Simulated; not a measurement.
**NbRu: equation of state with LDA**

The system is NbRu.

```
Ru Nb
1.0
     3.18400    0.00000    0.00000
     0.00000    3.18400    0.00000
     0.00000    0.00000    3.18400
Ru Nb
1 1
Cartesian
  1.5920 1.5920 1.5920
  0.0000 0.0000 0.0000
```

* Program: an electronic-structure code
* Task: equation of state
* Functional: LDA
* Potentials or basis: all-electron LAPW, scalar-relativistic
* Basis error allowed: 0.001 eV/atom
* k mesh: 8 × 8 × 8
* Occupations: fermi-dirac, width 0.05 eV
* Spin: no spin polarisation

| Item | Value |
| --- | --- |
| Equilibrium volume | 15.19 Å³/atom (rough: see the caveat) |
| Bulk modulus | 265 GPa (rough) |

Energy against volume, from the lowest point:
| volume (Å³/atom) | energy (meV/atom) |
| --- | --- |
| 15.171 | 0.00 |
| 15.494 | 4.92 |
| 15.817 | 20.06 |
| 16.139 | 44.32 |
| 16.462 | 76.74 |
| 16.785 | 116.43 |
| 17.108 | 162.61 |

All runs of the series together: 26 s on 1 thread of AMD EPYC 9R45 96-Core Processor (Zen 5), with other jobs on the host.

Caveat: the minimum lies near or beyond the end of the volumes run.
